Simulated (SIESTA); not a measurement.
The system is Fe.

```
Fe
1.0
     0.00000    1.94174    1.96511
     1.49844    0.00000    1.96511
     1.49844    1.94174    0.00000
Fe
1
Direct
  0.00000 0.00000 0.00000
```

* Program: SIESTA 5.4.2
* Task: single point
* Functional: PBEsol
* Potentials or basis: PseudoDojo 0.4 standard (PBEsol files)
* Basis: DZP (energy shift 0.003 Ry; two zetas on semicore shells)
* Grid cutoff: 800 Ry
* Energy shift: 0.003 Ry
* k mesh: 13 × 13 × 13
* Occupations: fermi-dirac, width 0.05 eV
* Spin: collinear spin, ferromagnetic start
* Starting moments: [3.0] μB

On this cell: pressure -9.5 GPa; net moment 2.25 μB per cell; site moments Fe +2.25 μB; band gap on the k mesh none (metal or under the smearing width).

The same run follows on a disturbed copy (cell strained at random at fixed volume):

```
Fe
1.0
     0.02266    1.95064    1.98371
     1.54059    0.03774    1.96369
     1.53438    1.92558    0.04203
Fe
1
Direct
  0.00146 0.98934 0.00323
```

What changes?

The energy (extrapolated to zero smearing) moves by +15.8 meV/atom; pressure -9.0 GPa; net moment 2.26 μB per cell; site moments Fe +2.26 μB; band gap on the k mesh none (metal or under the smearing width).

Stress tensor (GPa, compression positive):
```
-15.91  -1.00  -1.14
 -1.00  -4.34  -2.86
 -1.14  -2.86  -6.85
```

Caveats: short orbitals over semicore shells can move pressures by several GPa; the basis of atomic orbitals isn't converged, which shifts pressures, moduli and gaps.

Cost: of two timed runs behind this (PBEsol single point), the shorter took 1.7 min of wall time and the longer 1.9 min, on one thread of Intel Xeon Platinum 8259CL (Skylake/Cascade Lake). Launch command: `siesta < Fe.fdf > Fe.out 2>&1`. The hosts were shared with other jobs, which can slow a run.
